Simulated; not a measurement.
## Does AlGaN2 in P3m1 form from AlN and GaN?

Plane-wave DFT with scalar-relativistic PAW potentials, cutoff 420 eV, Γ-centred meshes chosen by cell and gap, Gaussian smearing with energies taken to zero width. Every cell was relaxed (cell and atoms) in a run of its own, within the symmetry of its start. Functional: PBEsol.

The ternary relaxed to P3m1, 4 atoms in the computed cell, a = 3.147 Å, c = 5.096 Å; sites (symmetry × multiplicity) Al 3m. × 1, Ga 3m. × 1, N 3m. × 1 + 3m. × 1.

Total energies hold large constants for each element; a whole number of eV per atom of each element is taken off below, which cancels in a balanced reaction.

| compound | lowest structure computed | structures tried | V (Å³/atom) | gap on mesh (eV) | E (eV per formula unit, common shift removed) |
| --- | --- | --- | --- | --- | --- |
| AlGaN2 | P3m1 | 2 | 10.93 | 2.82 | -4.7748 |
| AlN | P6_3mc | 3 | 10.46 | 4.09 | -2.9583 |
| GaN | P6_3mc | 2 | 11.37 | 1.88 | -1.8471 |

Task: Balance the reaction and work out its energy at 0 K.

Result: The balance is AlN + GaN → AlGaN2. ΔE = 0.031 eV per formula unit, 7.6 meV/atom, and the volume changes by 0.1 %. This form of the ternary lies above these binaries, so at 0 K it is at best metastable, by at least this much: a few tens of meV per atom are within reach of entropy at synthesis temperatures (k_BT is 86 meV at 1000 K), though mixing entropy favours a disordered solid solution, not this ordered cell. Against the elements it is bound by 1.02 eV/atom, many times the size of this reaction energy: the binaries together are bound more strongly still, and stability is decided by the small difference. A lower form of a binary that wasn't tried would raise the value, and a lower form of the ternary would lower it.

Cost: 6 timed runs behind this needed 0.42 to 37 s of wall time each (median 6.9 s), on 1 to 4 threads of various AMD EPYC, Arm Neoverse and Intel Xeon processors (where recorded). Launch command of the longest: `dft run input.yaml --threads 1 --pin off --max-ram 2560MiB --backend cpu --events-out ev --progress --plain --runs-dir out`. Some hosts were shared with other jobs. The program was a development build.
